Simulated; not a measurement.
**209Bi NMR of the central transition in BiBr3**

Cell: a structure deposited in the COD, atoms as given.

Space group C2/m (No. 12); a = 7.2490, b = 12.5280, c = 6.8490 Å, β = 110.68°.

```
site  Wyckoff  site symmetry       x       y       z
  Bi       4g              2  0.5000  0.6750  0.0000
 Br3       4i              m  0.2240  0.0000  0.2020
 Br5       8j              1  0.7810  0.1810  0.2640
```

One atom of each set is listed; the run and its k-mesh use a cell of 8 atoms with edges of 7.24, 7.24, 6.85 Å.

Computed with an electronic-structure code: DFT, PBE, plane waves and PAW, scalar-relativistic, 420 eV cutoff, Γ-centred 6×6×5 k-points, Fermi–Dirac smearing 0.01 eV.

209Bi has I = 9/2 and Q = -516.0 mb (Pyykkö 2018); at 28.2 T its Larmor frequency is ν₀ = 196.3 MHz (from the bare nuclear moment; shielding lowers the observed one by a per cent or two). Only the quadrupole interaction is simulated: positions count from each site's isotropic chemical shift, and J coupling is left out, as are shift anisotropy and dipolar coupling, which fast spinning averages.

(1) Give C_Q, η, the quadrupolar product P_Q = |C_Q|(1 + η²/3)^½, the second-order isotropic shift and the breadth of the pattern (fast magic-angle spinning) for each Bi site.

Results:

(1) 

```tsv
site	first shell	C_Q (MHz)	η	P_Q (MHz)	δ_QIS (ppm)	breadth (kHz)
Bi	6 Br at 2.79–2.84 Å	54.8	0.02	54.8	-108	45.8
```

δ_QIS = −(ν_Q²/30ν₀²)[I(I+1) − 3/4](1 + η²/3) × 10⁶ ppm with ν_Q = 3|C_Q|/[2I(2I−1)]; it falls as 1/B₀² in ppm, and the breadth as 1/B₀ in kHz.

The broadest static pattern spans 113 kHz. The table holds for spinning faster than that; slower spinning leaves sidebands.

At this cell the principal stresses reach 5 GPa in size with PBE, which can matter for small gradients. The largest force is 1.3 eV/Å, so the atoms aren't at the calculated equilibrium and relaxing them would move these values. Spin–orbit coupling is left out, which by the program's warning shifts gradients at and beside heavy atoms such as Bi by some per cent, and by up to a factor of two. Newer work puts Q(²⁰⁹Bi) near −420 mb, which would lower these couplings by about a fifth.

Time and hardware: the run behind this (8 atoms in its input) took 52 s on one thread of Arm Neoverse V2, with a peak memory of 0.81 GiB. Launch command: `dft run input.yaml --threads 1 --pin off --max-ram 3072MiB --backend cpu --events-out ev --progress --plain --runs-dir out`. The host was shared with other jobs. The program was a development build.
